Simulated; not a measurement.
The system is BiTeBr.

```
CELL_PARAMETERS angstrom
4.30963 0.00000 0.00000
-2.15481 3.73224 0.00000
0.00000 0.00000 6.80777
ATOMIC_POSITIONS crystal
Bi 0.00000 0.00000 0.00615
Te 0.33333 0.66667 0.26093
Br 0.66667 0.33333 0.73292
```

The cell is a database's computed one.

Base run:

- Program: an electronic-structure code
- Functional: r2SCAN
- Potentials or basis: all-electron LAPW, scalar-relativistic
- Cutoff: 194 eV (chosen from the basis error)
- Basis error allowed: 0.002 eV/atom
- k mesh: 7 × 7 × 4
- Occupations: fermi-dirac, width 0.05 eV
- Spin: no spin polarisation

Its results: band gap on the k mesh 1.57 eV, direct; pressure 0.1 GPa; largest force 0.046 eV/Å.

Task: The run is repeated on the same cell with these changes: functional from r2SCAN to LDA. What comes out?

Result: Band gap on the k mesh 1.15 eV, direct; pressure -2.2 GPa; largest force 0.178 eV/Å.

r2SCAN gives the wider gap, since meta-GGAs in the generalised Kohn-Sham scheme recover part of the derivative discontinuity.

Caveats: spin-orbit coupling is left out, which as a rule narrows the gap of such compounds by several tenths of an eV.

A k mesh can miss the band edges.

Wall time of the runs with 3 atoms in the input: LDA band structure, 27 s; r2SCAN band structure, 32 s. They ran on 2 threads of Arm Neoverse V2. Each time covers all that its run computed. The hosts were shared, and the program was a development build.
